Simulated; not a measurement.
## Al on a Si site in Si

Computed with DFT PBE, scalar-relativistic, plane waves, PAW. Settings: 420 eV cutoff, 2×2×2 k-mesh, Gaussian smearing of 0.01 eV, collinear spin in charge 0 alone.

Host crystal, relaxed:

```yaml
crystal:
  lattice:
    - [0.00000, 2.73505, 2.73505]
    - [2.73505, 0.00000, 2.73505]
    - [2.73505, 2.73505, 0.00000]
  atoms:
    - { symbol: Si, position: [0.75000, 0.75000, 0.75000] }
    - { symbol: Si, position: [0.50000, 0.50000, 0.50000] }
```

Supercell of 16 atoms, rows in host cell vectors: 0 -2 2; 0 0 2; -2 0 2. Atoms relax at the host's cell from a start displaced at random by 0.06 Å near the defect, so other minima may exist. The cell is small, so energies carry finite-size errors of tenths of an eV. The host's Kohn–Sham gap is 0.61 eV.

Defect: Al on a Si site, charge 0.

Command:

```bash
dft run input.yaml --threads 4 --pin off --max-ram 8192MiB --backend cpu --events-out ev --progress --plain --runs-dir out
```

The input:

```yaml
crystal:
  lattice:
    - [0.0, 5.4700937624, -5.4700937624]
    - [5.4700937624, 5.4700937624, 0.0]
    - [5.4700937624, 0.0, -5.4700937624]
  atoms:
    - { symbol: Al, position: [0.1049629689, 0.1317081685, 0.1303130819], spin: 0.2 }
    - { symbol: Si, position: [0.125, 0.625, 0.125] }
    - { symbol: Si, position: [0.625, 0.125, 0.125] }
    - { symbol: Si, position: [0.625, 0.625, 0.125] }
    - { symbol: Si, position: [0.125, 0.125, 0.625] }
    - { symbol: Si, position: [0.125, 0.625, 0.625] }
    - { symbol: Si, position: [0.625, 0.125, 0.625] }
    - { symbol: Si, position: [0.625, 0.625, 0.625] }
    - { symbol: Si, position: [0.2718749439, 0.736386079, 0.2449590053], spin: 0.2 }
    - { symbol: Si, position: [0.2423391558, 0.2501864654, 0.25500159], spin: 0.2 }
    - { symbol: Si, position: [0.75, 0.75, 0.25] }
    - { symbol: Si, position: [0.7537382931, 0.2449429616, 0.2551132759], spin: 0.2 }
    - { symbol: Si, position: [0.25, 0.75, 0.75] }
    - { symbol: Si, position: [0.2283800819, 0.2650625579, 0.7664376633], spin: 0.2 }
    - { symbol: Si, position: [0.75, 0.75, 0.75] }
    - { symbol: Si, position: [0.75, 0.25, 0.75] }
  host:
    lattice:
      - [0.0, 2.7350468812, 2.7350468812]
      - [2.7350468812, 0.0, 2.7350468812]
      - [2.7350468812, 2.7350468812, 0.0]
    atoms:
      - { symbol: Si, position: [0.75, 0.75, 0.75] }
      - { symbol: Si, position: [0.5, 0.5, 0.5] }
basis:
  ecutwfc: 420
  xc_grid: 2
kpoints:
  mp_grid: { grid: [2, 2, 2], shift: [0.0, 0.0, 0.0] }
hamiltonian:
  xc: pbe
scf:
  occupations: { method: gaussian, width: 0.01 }
output:
  forces: true
  stress: false
  eigenvalues: true
  populations: true
  charged_corrections:
    defect_position: [0.125, 0.125, 0.125]
    epsilon: [[12.9823, 0.0, 0.0], [0.0, 12.9823, 0.0], [0.0, 0.0, 12.9823]]
  write_density: true
  write_potential: true
  elf: true
  volumetric_format: npy
magnetization:
  spin_polarized: true
relax:
  adjacent_minimum: "off"
  f_tol: 0.025
  max_steps: 45
```

From the output:

```
Warning: RAYON_NUM_THREADS=4 ignored (pool sized by the plan → 4); use --threads N
Crystal: 16 atoms, lattice volume = 327.351 Å³
Basis set: ecut = 420 eV, 6375 PW (Γ), exchange–correlation on 108×108×108 points (8 copies of the dense FFT grid, shifted against one another)
Bands: 48, of which v1, the nominal top of the filled ones, is band 32 counted from 1 (31 counted from 0)
Symmetry: 1 space group operations
Space group: P1 (ITA 1), of the structure as read, at distance tolerance 6.9e-5 Å
k-points: 8
relax step   1: F+E_penalty+E_count = -10071.77992905 eV  Δ(F+E_penalty+E_count) = +0.000e0 eV  max|allowed force component| = 2.154e0 eV/Å  Δτ_max = 0.0000 Å
relax step   2: F+E_penalty+E_count = -10072.29460157 eV  Δ(F+E_penalty+E_count) = -5.147e-1 eV  max|allowed force component| = 4.959e-1 eV/Å  Δτ_max = 0.1449 Å
relax step   3: F+E_penalty+E_count = -10072.32837624 eV  Δ(F+E_penalty+E_count) = -3.377e-2 eV  max|allowed force component| = 1.431e-1 eV/Å  Δτ_max = 0.0927 Å
relax step   4: F+E_penalty+E_count = -10072.33060533 eV  Δ(F+E_penalty+E_count) = -2.229e-3 eV  max|allowed force component| = 1.097e-1 eV/Å  Δτ_max = 0.0354 Å
relax step   5: F+E_penalty+E_count = -10072.33305173 eV  Δ(F+E_penalty+E_count) = -2.446e-3 eV  max|allowed force component| = 6.681e-2 eV/Å  Δτ_max = 0.0325 Å
relax step   6: F+E_penalty+E_count = -10072.33061764 eV  Δ(F+E_penalty+E_count) = +2.434e-3 eV  max|allowed force component| = 1.390e-1 eV/Å  Δτ_max = 0.0193 Å
relax step   7: F+E_penalty+E_count = -10072.33402687 eV  Δ(F+E_penalty+E_count) = -9.751e-4 eV  max|allowed force component| = 7.670e-3 eV/Å  Δτ_max = 0.0060 Å
relax step   8: F+E_penalty+E_count = -10072.33405343 eV  Δ(F+E_penalty+E_count) = -2.656e-5 eV  max|allowed force component| = 2.762e-3 eV/Å  Δτ_max = 0.0020 Å
SCF converged after 5 iterations
Free energy (F): -10072.334053 eV
E sigma→0 (E₀):  -10072.333614 eV
Fermi energy:    5.819287 eV
```

The relaxation gained 0.55 eV in 8 steps. The run took 100 s on 4 threads of Intel(R) Xeon(R) Processor @ 2.10GHz (Emerald Rapids), with other jobs on the host, peak memory 0.95 GiB.